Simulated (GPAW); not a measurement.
# AlN (P6_3mc) in GPAW: settings compared

One crystal, AlN, is run at these levels: PBE, BP86+D4, PBEsol; tasks: single point, relaxation of cell and atoms.

Program: GPAW 26.7.0. These are calculated values, not measurements. Logs are shortened: lines on timing, memory, paths and dates and some standing lists are left out, and cuts for length are marked. The log counts tension as positive stress, the text compression.

**The experiment to reproduce.**

“Self-assembly of well-separated AlN nanowires directly on sputtered metallic TiN films”, 2019, arxiv:1910.07391 quotes, for a bulk crystal of AlN at 10 K: band gap 6.034 eV (an exciton energy, a little under the gap).

How close the calculation comes is told below.

## (1) The structure

Symmetry: P6_3mc, No. 186, hexagonal system. The conventional cell has a = 3.113 Å, b = 3.113 Å, c = 4.981 Å, α = 90.00°, β = 90.00°, γ = 120.00°. Al (site symmetry 3m) has 4 N at 1.89 Å as nearest neighbours. N (site symmetry 3m) is surrounded by 4 Al at 1.89 Å.

## (2) Single point, PBE

File run.py:

```python
from ase import Atoms
from ase.dft.bandgap import bandgap
from ase.io import write
from ase.units import GPa
from gpaw import GPAW, PW

atoms = Atoms(['Al', 'Al', 'N', 'N'],
              cell=[[3.113, 0.0, 0.0],
                    [-1.5565, 2.695937082, 0.0],
                    [0.0, 0.0, 4.981]],
              scaled_positions=[[0.6666666667, 0.3333333333, 0.5],
                                [0.3333333333, 0.6666666667, 0.0],
                                [0.6666666667, 0.3333333333, 0.88],
                                [0.3333333333, 0.6666666667, 0.38]],
              pbc=True)

calc = GPAW(mode=PW(600),
            xc='PBE',
            kpts={'size': (8, 8, 5), 'gamma': True},
            occupations={'name': 'fermi-dirac', 'width': 0.05},
            nbands=18,
            maxiter=120,
            txt='gpaw.txt')
atoms.calc = calc
energy = atoms.get_potential_energy()
forces = atoms.get_forces()
stress = atoms.get_stress()
calc.write('gs.gpw')
write('result.traj', atoms)
print(f'Energy: {energy:.6f} eV')
print('Forces (eV/A):')
print(forces.round(4))
print('Stress (GPa):', (stress / GPa).round(3))
print('Fermi level:', round(calc.get_fermi_level(), 4), 'eV')
print(f'Gap: {bandgap(calc)[0]:.4f} eV, direct: {bandgap(calc, direct=True)[0]:.4f} eV')
```

Potentials or basis: GPAW PAW data sets (gpaw-data 1.2.1), pw.

Started as:

```console
$ OMP_NUM_THREADS=1 python run.py
```

gpaw.txt:

```text
__  _  _
 | _ |_)|_||  |
 |__||  | ||/\| - 26.7.0

Input parameters:
  mode=PW(ecut=600.0),
  kpts=MonkhorstPack(size=(8, 8, 5), gamma=True),
  maxiter=120,
  nbands=18,
  occupations=Occupations(name='fermi-dirac', width=0.05),
  xc=XC(name='PBE')

Diagonalizing LCAO Hamiltonian
Converting LCAO to pw mode

           N

           Al
        N

        Al

Atoms  # Å, Bohr magnetons
|   | symbol |         x |        y |        z |    initial magnetic moments |
|---|--------|-----------|----------|----------|-----------------------------|
| 0 |     Al |  1.556500 | 0.898646 | 2.490500 | ( 0.0000,  0.0000,  0.0000) |
| 1 |     Al | -0.000000 | 1.797291 | 0.000000 | ( 0.0000,  0.0000,  0.0000) |
| 2 |      N |  1.556500 | 0.898646 | 4.383280 | ( 0.0000,  0.0000,  0.0000) |
| 3 |      N | -0.000000 | 1.797291 | 1.892780 | ( 0.0000,  0.0000,  0.0000) |

Unit cell  # Å
| periodic |         x |        y |        z |  lengths |     angles |
|----------|-----------|----------|----------|----------|------------|
|      yes |  3.113000 | 0.000000 | 0.000000 | 3.113000 |  90.000000 |
|      yes | -1.556500 | 2.695937 | 0.000000 | 3.113000 |  90.000000 |
|      yes |  0.000000 | 0.000000 | 4.981000 | 4.981000 | 120.000000 |

Number of symmetries: 6
Symmetry operations  # r_c * U_cc + t_c -> r_c
|   | kind |            matrix            |
|---|------|------------------------------|
| 0 |  σ   |  1, 1, 0,  0,-1, 0,  0, 0, 1 |
| 1 |  E   |  1, 0, 0,  0, 1, 0,  0, 0, 1 |
| 2 |  C3  |  0, 1, 0, -1,-1, 0,  0, 0, 1 |
| 3 |  σ   |  0,-1, 0, -1, 0, 0,  0, 0, 1 |
| 4 |  σ   | -1, 0, 0,  1, 1, 0,  0, 0, 1 |
| 5 |  C3  | -1,-1, 0,  1, 0, 0,  0, 0, 1 |

BZ-sampling:
  Number of BZ points: 320
  Number of IBZ points: 40

  Monkhorst-Pack size: [8, 8, 5]
  Monkhorst-Pack shift: [0.0625, 0.0625, 0.0]

K-points  # in reciprocal-cell coordinates
|     |                                coordinates |     weight |
|-----|--------------------------------------------|------------|
|   0 | (  0.00000000,   0.00000000,   0.00000000) | 0.00312500 |
|   1 | (  0.00000000,   0.00000000,   0.20000000) | 0.00625000 |
|   2 | (  0.00000000,   0.00000000,   0.40000000) | 0.00625000 |
|   3 | (  0.12500000,   0.00000000,  -0.40000000) | 0.01875000 |
|   4 | (  0.12500000,   0.00000000,  -0.20000000) | 0.01875000 |
|   5 | (  0.12500000,   0.00000000,   0.00000000) | 0.01875000 |
|   6 | (  0.12500000,   0.00000000,   0.20000000) | 0.01875000 |
|   7 | (  0.12500000,   0.00000000,   0.40000000) | 0.01875000 |
|   8 | (  0.25000000,  -0.12500000,   0.00000000) | 0.01875000 |
|   9 | (  0.25000000,  -0.12500000,   0.20000000) | 0.03750000 |
| ... |                                            |            |
|  39 | (  0.50000000,   0.50000000,   0.40000000) | 0.01875000 |

Plane wave coefficients: 1418
Cutoff: 600.0 eV

Spin-components: 1 (collinear spins)
Bands:           18
Projectors:      20
Spin-degeneracy: 2
Datatype:        complex128

Parallelization:
  kpt:    1
  domain: 1
  band:   1

Density:
  Valence electrons: 16.0
  Components: 1
  Grid points: [18 18 30]
  Charge: 0.0  # |e|

Potential:
  Grid points: [18 18 30]

species:
  Al:
    name:    Aluminium
    Z:       13.0
    valence: 3
    core:    10
    charge:  0.0  # [|e|]
    compensation charges:
      type: gauss
      rc: 0.34  # [Å]
      lmax: 2
    cutoffs:
      filter: 1.91  # [Å]
      core: 2.36  # [Å]
    projectors
    | kind |    occ | energy [eV] | rcut [Å] |
    |------|--------|-------------|----------|
    |   3s |  2.000 |      -7.753 |    1.085 |
    |   3p |  1.000 |      -2.712 |    1.085 |
    |    s |        |      19.459 |    1.085 |
    |    p |        |      24.499 |    1.085 |
    |    d |        |       0.000 |    1.085 |

    Using partial waves for Al as LCAO basis

  N:
    name:    Nitrogen
    Z:       7.0
    valence: 5
    core:    2
    charge:  0.0  # [|e|]
    compensation charges:
      type: gauss
      rc: 0.18  # [Å]
      lmax: 2
    cutoffs:
      filter: 1.11  # [Å]
      core: 0.96  # [Å]
    projectors
    | kind |    occ | energy [eV] | rcut [Å] |
    |------|--------|-------------|----------|
    |   2s |  2.000 |     -18.583 |    0.603 |
    |   2p |  3.000 |      -7.089 |    0.529 |
    |    s |        |       8.629 |    0.603 |
    |    p |        |      20.123 |    0.529 |
    |    d |        |       0.000 |    0.577 |

    Using partial waves for N as LCAO basis

Reference energy: -16170.289538  # eV

eigensolver:
  PPCG
  Converge bands: occupied
  niter=2

density mixing:
  MSR1-Mixer
  Pratt-step length: 0.05
  Maximum mixing coefficient: 0.75
  Old densities: 10
  SVD Regularization: 0.005
  Good broyden scale: 1.0
  Trust region scale: 1.0
  Backstep threshold: 4.0
  History deletion threshold: 6.0
  Fourier metric: weight=20.0, sigma=0.015

occupation numbers:
  Fermi-Dirac:
    width: 0.0500  # eV

poisson solver:
  ecut: 4800.0  # eV

xc functional:
  name: PBE with 2 nearest neighbor stencil

convergence criteria:
- Maximum [total energy] change in last 3 cyles: 0.0005 eV / valence electron
- Maximum integral of absolute [dens]ity change: 0.0001 electrons / valence electron
- Maximum integral of absolute [eigenst]ate change: 4e-08 eV^2 / valence electron
maximum number of iterations: 120

SCF iterations
|iter     | |      energy | eigst |  dens |
|---------|-|-------------|-------|-------|
|iter:   1| |  -33.297803 | -0.28 |       |
|iter:   2| |  -32.278891 | -2.07 | -0.55 |
|iter:   3| |  -29.333775 | -0.76 | -0.60 |
|iter:   4| |  -29.356800 | -2.90 | -1.24 |
|iter:   5| |  -29.369515 | -3.42 | -1.54 |
|iter:   6| |  -29.369618 | -5.26 | -2.75 |
|iter:   7| |  -29.369640c| -6.39 | -3.14 |
|iter:   8| |  -29.369640c| -7.90c| -4.32c|

Converged in 8 steps
Energy contributions relative to reference atoms: (reference = -16170.289538)

Energy contributions:
  Kinetic:          32.377571
  Coulomb:         -27.315503
  Zero:             -0.037283
  External:          0.000000
  Xc:              -34.394425
  Entropy:          -0.000000
  Spinorbit:         0.000000
  ----------------------------
  Free energy:     -29.369640
  Extrapolated:    -29.369640

dipole moment: (0.000052, -0.000031, -6.829108)  # |e|*Ang

Fermi level: 7.090
Eigenvalues  # (at kpt = [0.000, 0.000, 0.000])
| band index |      eig [eV] | occ [0-2] |
|------------|---------------|-----------|
|          0 |        -9.046 |     2.000 |
|          1 |        -6.900 |     2.000 |
|          2 |         0.156 |     2.000 |
|          3 |         5.313 |     2.000 |
|          4 |         5.313 |     2.000 |
|          5 |         5.964 |     2.000 |
[... 8 lines left out ...]
|         14 |        19.301 |     0.000 |
|         15 |        19.302 |     0.000 |
|        ... |               |           |
|         17 |        20.968 |     0.000 |

Gap: 4.199 eV
Transition (v -> c):
  (s=0, k=0, n=7, [0.00, 0.00, 0.00]) -> (s=0, k=0, n=8, [0.00, 0.00, 0.00])
No difference between direct/indirect transitions

Forces  # eV/Ang
|        x |       y |        z |
|----------|---------|----------|
| -0.00000 | 0.00000 | -0.13292 |  # Al   0
| -0.00000 | 0.00000 | -0.13243 |  # Al   1
| -0.00000 | 0.00000 |  0.13291 |  # N    2
|  0.00000 | 0.00000 |  0.13241 |  # N    3

Stress tensor  # eV/Ang^3
|        x |        y |        z |
|----------|----------|----------|
| 0.013314 | 0.000000 | 0.000000 |
| 0.000000 | 0.013314 | 0.000000 |
| 0.000000 | 0.000000 | 0.003616 |

# Writing to gs.gpw (mode='')
```

Run time: 12 s. Hardware: 1 thread of Intel Xeon 6975P-C (Granite Rapids), shared host; peak memory 0.16 GiB.

What came out:

```
Free energy            : -29.3696 eV
Pressure               : -1.6 GPa
Largest force          : 0.133 eV/Å
Band gap on the k mesh : 4.20 eV, direct
```

Forces on the atoms (eV/Å):
```
Al   0.000  0.000 -0.133
Al   0.000  0.000 -0.132
N    0.000  0.000  0.133
N    0.000  0.000  0.132
```

Levels at points of the mesh, in eV from the valence-band top:
```tsv
k point	band 4	band 5	band 6	band 7	band 8	band 9	band 10	band 11	band 12	band 13
(0.00, 0.00, 0.00)	-0.83	-0.83	-0.18	-0.18	0.00	4.20	6.65	10.62	11.15	11.15
(0.50, 0.50, 0.00)	-4.15	-3.34	-2.07	-1.78	-0.66	5.80	5.81	8.19	10.30	10.89
```

Caveat: the cutoff is short for stress and forces, so pressures can be off by a GPa or more.

## (3) Relaxation of cell and atoms, BP86+D4

File run.py:

```python
from ase.calculators.mixing import SumCalculator
from ase.filters import FrechetCellFilter
from ase.io import read, write
from ase.optimize import BFGS
from dftd4.ase import DFTD4
from gpaw import GPAW, PW, setup_paths

setup_paths.insert(0, '.')

atoms = read('POSCAR')

calc = GPAW(mode=PW(800),
            xc='GGA_X_B88+GGA_C_P86',
            kpts={'size': (7, 7, 4), 'gamma': True},
            occupations={'name': 'fermi-dirac', 'width': 0.05},
            nbands=18,
            convergence={'density': 1e-05, 'energy': 1e-05},
            maxiter=150,
            txt='gpaw.txt')
atoms.calc = SumCalculator([calc, DFTD4(method='bp')])
opt = BFGS(FrechetCellFilter(atoms), trajectory='relax.traj', logfile='-')
done = opt.run(fmax=0.02, steps=60)
calc.write('gs.gpw')
write('result.traj', atoms)
print('Converged:', done)
print('Cell:', atoms.cell.cellpar().round(4))
print('Volume:', round(atoms.get_volume(), 4))
print(atoms.get_scaled_positions().round(5))
```

File POSCAR:

```
AlN
1.0
    3.1130000000      0.0000000000      0.0000000000
   -1.5565000000      2.6959370820      0.0000000000
    0.0000000000      0.0000000000      4.9810000000
Al N
2 2
Direct
    0.6666666667      0.3333333333      0.5000000000
    0.3333333333      0.6666666667      0.0000000000
    0.6666666667      0.3333333333      0.8800000000
    0.3333333333      0.6666666667      0.3800000000
```

Potentials or basis: PAW data sets generated in the run's folder for this functional, pw.

Started as:

```console
$ gpaw-setup -f GGA_X_B88+GGA_C_P86 Al N
$ OMP_NUM_THREADS=1 python run.py
```

Run time: 90 s. Hardware: 1 thread of AMD EPYC 9R14 (Zen 4), shared host; peak memory 0.32 GiB.

Results (log left out):

* Free energy: -31.3398 eV
* Relaxed volume: 10.30 Å³/atom
* Relaxed cell: a = 3.097 Å, b = 3.097 Å, c = 4.959 Å, α = 90.00°, β = 90.00°, γ = 120.00°
* Space group after relaxing (to 0.05 Å): P6_3mc (No. 186)
* Energy gained by relaxing: 1.1 meV/atom
* Ionic steps: 5
* Pressure after relaxing: 0.0 GPa
* Largest force after relaxing: 0.008 eV/Å
* Band gap on the k mesh: 4.42 eV, direct
* Dispersion energy per atom: -0.504 eV

Forces in eV/Å, atoms in the order of the input:
```
Al   0.000  0.000  0.008
Al   0.000  0.000  0.008
N    0.000  0.000 -0.008
N    0.000  0.000 -0.008
```

Stress tensor (GPa, compression positive):
```
 0.14  0.00  0.00
 0.00  0.14  0.00
 0.00  0.00 -0.18
```

The path:
```
step  energy change (eV)  largest force (eV/Å)  pressure (GPa)  volume (Å³)
   1              0.0000                0.1315           -2.95        41.80
   2             -0.0020                0.0767           -2.56        41.72
   3             -0.0042                0.0640           -1.01        41.39
   4             -0.0044                0.0574           -0.64        41.32
   5             -0.0043                0.0085            0.03        41.19
```

Final structure:
```yaml
crystal:
  lattice:
    - [3.09677, 0.00000, 0.00000]
    - [-1.54838, 2.68188, 0.00000]
    - [0.00000, 0.00000, 4.95928]
  atoms:
    - { symbol: Al, position: [0.66667, 0.33333, 0.49899] }
    - { symbol: Al, position: [0.33333, 0.66667, 0.99899] }
    - { symbol: N, position: [0.66667, 0.33333, 0.88102] }
    - { symbol: N, position: [0.33333, 0.66667, 0.38101] }
```

Levels at points of the mesh, in eV from the valence-band top:
| k point | band 5 | band 6 | band 7 | band 8 | band 9 | band 10 | band 11 | band 12 |
| --- | --- | --- | --- | --- | --- | --- | --- | --- |
| (0.00, 0.00, 0.00) | -0.88 | -0.22 | -0.22 | 0.00 | 4.42 | 6.83 | 10.82 | 11.28 |
| (0.00, 0.00, 0.50) | -0.56 | -0.56 | -0.56 | -0.56 | 6.66 | 6.66 | 10.50 | 10.50 |

Caveat: the real-space grid changes only in steps as the cell moves.

## (4) Single point, PBE

File run.py:

```python
from ase.dft.bandgap import bandgap
from ase.io import read, write
from ase.units import GPa
from gpaw import GPAW, PW

atoms = read('AlN.cif')

calc = GPAW(mode=PW(250),
            xc='PBE',
            kpts={'size': (7, 7, 4), 'gamma': True},
            occupations={'name': 'fermi-dirac', 'width': 0.05},
            nbands=18,
            convergence={'density': 1e-05, 'energy': 1e-05},
            maxiter=60,
            txt='gpaw.txt')
atoms.calc = calc
energy = atoms.get_potential_energy()
forces = atoms.get_forces()
stress = atoms.get_stress()
calc.write('gs.gpw')
write('result.traj', atoms)
print(f'Energy: {energy:.6f} eV')
print('Forces (eV/A):')
print(forces.round(4))
print('Stress (GPa):', (stress / GPa).round(3))
print('Fermi level:', round(calc.get_fermi_level(), 4), 'eV')
print(f'Gap: {bandgap(calc)[0]:.4f} eV, direct: {bandgap(calc, direct=True)[0]:.4f} eV')
```

File AlN.cif:

```cif
data_AlN
_cell_length_a 3.11300000
_cell_length_b 3.11300000
_cell_length_c 4.98100000
_cell_angle_alpha 90.00000000
_cell_angle_beta 90.00000000
_cell_angle_gamma 120.00000000
_space_group_name_H-M_alt 'P6_3mc'
_space_group_name_Hall 'P 6c -2c'
_space_group_IT_number 186
loop_
_space_group_symop_operation_xyz
'x,y,z'
'x-y,x,z+1/2'
'-y,x-y,z'
'-x,-y,z+1/2'
'-x+y,-x,z'
'y,-x+y,z+1/2'
'y,x,z+1/2'
'x,x-y,z'
'x-y,-y,z+1/2'
'-y,-x,z'
'-x,-x+y,z+1/2'
'-x+y,y,z'
loop_
_atom_site_label
_atom_site_type_symbol
_atom_site_symmetry_multiplicity
_atom_site_Wyckoff_symbol
_atom_site_fract_x
_atom_site_fract_y
_atom_site_fract_z
_atom_site_occupancy
Al1 Al 2 b 0.6666666667 0.3333333333 0.5000000000 1
N1 N 2 b 0.6666666667 0.3333333333 0.8800000000 1
```

Potentials or basis: GPAW PAW data sets (gpaw-data 1.2.1), pw.

Started as:

```console
$ OMP_NUM_THREADS=1 python run.py
```

Wall time 3.8 s (1 thread of AMD EPYC 9R14 (Zen 4), shared host); peak memory 0.13 GiB.

These settings aren't checked as converged: the numbers below hold their error.

What came out:

| Property | Result |
| --- | --- |
| Free energy | -12.4235 eV |
| Pressure | -77.5 GPa |
| Largest force | 0.169 eV/Å |
| Band gap on the k mesh | 2.77 eV, direct |

Caveat: the cutoff is short for stress and forces, so pressures can be off by a GPa or more; the pressure on the cell as given is tens of GPa.

## (5) Relaxation of cell and atoms, PBEsol, target pressure -1 GPa, at which the enthalpy is minimised

File run.py:

```python
from ase.filters import FrechetCellFilter
from ase.io import read, write
from ase.optimize import LBFGS
from ase.units import GPa
from gpaw import GPAW, PW, setup_paths

setup_paths.insert(0, '.')

atoms = read('AlN.xyz')

calc = GPAW(mode=PW(800),
            xc='PBEsol',
            kpts={'size': (7, 7, 4), 'gamma': True},
            occupations={'name': 'fermi-dirac', 'width': 0.05},
            nbands=18,
            convergence={'density': 1e-06, 'energy': 1e-06, 'eigenstates': 1e-10},
            maxiter=150,
            txt='gpaw.txt')
atoms.calc = calc
opt = LBFGS(FrechetCellFilter(atoms, scalar_pressure=-1 * GPa), trajectory='relax.traj', logfile='-')
done = opt.run(fmax=0.02, steps=60)
calc.write('gs.gpw')
write('result.traj', atoms)
print('Converged:', done)
print('Cell:', atoms.cell.cellpar().round(4))
print('Volume:', round(atoms.get_volume(), 4))
print(atoms.get_scaled_positions().round(5))
```

File AlN.xyz:

```xyz
4
Lattice="3.1130000000 0.0000000000 0.0000000000 -1.5565000000 2.6959370820 0.0000000000 0.0000000000 0.0000000000 4.9810000000" Properties=species:S:1:pos:R:3 pbc="T T T"
Al     1.5565000002      0.8986456939      2.4905000000
Al    -0.0000000002      1.7972913881      0.0000000000
N      1.5565000002      0.8986456939      4.3832800000
N     -0.0000000002      1.7972913881      1.8927800000
```

Potentials or basis: PAW data sets generated in the run's folder for this functional, pw.

Started as:

```console
$ gpaw-setup -f PBEsol Al N
$ OMP_NUM_THREADS=1 python run.py
```

Wall time 67 s (1 thread of AMD EPYC 9R14 (Zen 4), shared host); peak memory 0.23 GiB.

Results (log left out):

| Quantity | Value |
| --- | --- |
| Free energy | -31.2522 eV |
| Relaxed volume | 10.56 Å³/atom |
| Relaxed cell | a = 3.123 Å, b = 3.123 Å, c = 5.000 Å, α = 90.00°, β = 90.00°, γ = 120.00° |
| Space group after relaxing (to 0.05 Å) | P6_3mc (No. 186) |
| Energy change on relaxing (the enthalpy is what falls) | -0.8 meV/atom |
| Ionic steps | 6 |
| Pressure after relaxing | -1.0 GPa |
| Largest force after relaxing | 0.006 eV/Å |
| Band gap on the k mesh | 4.04 eV, direct |

Forces in eV/Å, atoms in the order of the input:
```
Al   0.000  0.000  0.006
Al   0.000  0.000  0.006
N    0.000  0.000 -0.005
N    0.000  0.000 -0.005
```

Step by step:
| step | energy change (eV) | largest force (eV/Å) | pressure (GPa) | volume (Å³) |
| --- | --- | --- | --- | --- |
| 1 | 0.0000 | 0.1341 | 1.10 | 41.80 |
| 2 | -0.0015 | 0.0773 | 0.78 | 41.86 |
| 3 | -0.0029 | 0.0333 | -0.12 | 42.04 |
| 4 | -0.0031 | 0.0382 | -0.40 | 42.10 |
| 5 | -0.0033 | 0.0205 | -0.96 | 42.22 |
| 6 | -0.0033 | 0.0056 | -1.02 | 42.23 |

Final structure:
```xyz
4
Lattice="3.1230 0.0000 0.0000 -1.5615 2.7046 0.0000 0.0000 0.0000 5.0001" Properties=species:S:1:pos:R:3 pbc="T T T"
Al    1.5615    0.9015    2.4952
Al    0.0000    1.8031   -0.0048
N     1.5615    0.9015    4.4049
N     0.0000    1.8031    1.9049
```

Levels at points of the mesh, in eV from the valence-band top:
```csv
k point,band 6,band 7,band 8,band 9,band 10,band 11
"(0.00, 0.00, 0.00)",-0.22,-0.22,0.00,4.04,6.47,10.42
"(0.00, 0.00, 0.50)",-0.56,-0.56,-0.56,6.29,6.29,10.12
```

Caveat: the real-space grid changes only in steps as the cell moves. Zero-point motion and thermal expansion aren't in these numbers.

## (6) The runs side by side

| task | level | potentials or basis | cell | k mesh | cutoff (eV) | maxiter | optimizer | fmax | max steps | target pressure | gap on the mesh (eV) | pressure (GPa) | largest force (eV/Å) |
| --- | --- | --- | --- | --- | --- | --- | --- | --- | --- | --- | --- | --- | --- |
| single point | PBE | GPAW PAW data sets (gpaw-data 1.2.1), pw | as given | 8 × 8 × 5 | 600 | 120 | - | - | - | - | 4.20 | -1.6 | 0.13 |
| relaxation of cell and atoms | BP86+D4 | PAW data sets generated in the run's folder for this functional, pw | relaxed | 7 × 7 × 4 | 800 | 150 | BFGS | 0.02 eV/Å | 60 | - | 4.42 | 0.0 | 0.01 |
| relaxation of cell and atoms | PBEsol | PAW data sets generated in the run's folder for this functional, pw | relaxed to -1 GPa | 7 × 7 × 4 | 800 | 150 | LBFGS | 0.02 eV/Å | 60 | -1 GPa | 4.04 | -1.0 | 0.01 |

Alike in all rows: no spin polarisation; smearing fermi-dirac 0.05 eV.

Caveats: the real-space grid changes only in steps as the cell moves (some runs); the cutoff is short for stress and forces, so pressures can be off by a GPa or more (some runs).

Absolute energies hang on the potentials; compare differences alone.

## (7) How close it comes

Step 2. Measured gap of AlN: 6.034 eV (an exciton energy, a little under the gap; 10 K; quoted in “Self-assembly of well-separated AlN nanowires directly on sputtered metallic TiN films”, 2019, arxiv:1910.07391). This calculation gives 4.20 eV (-1.84 eV). 2 values of this kind are on record (6.034 to 6.0343 eV); this one was drawn at random. The value is that of PBE, without temperature or zero-point motion. Semilocal functionals fall short of measured gaps as a rule.
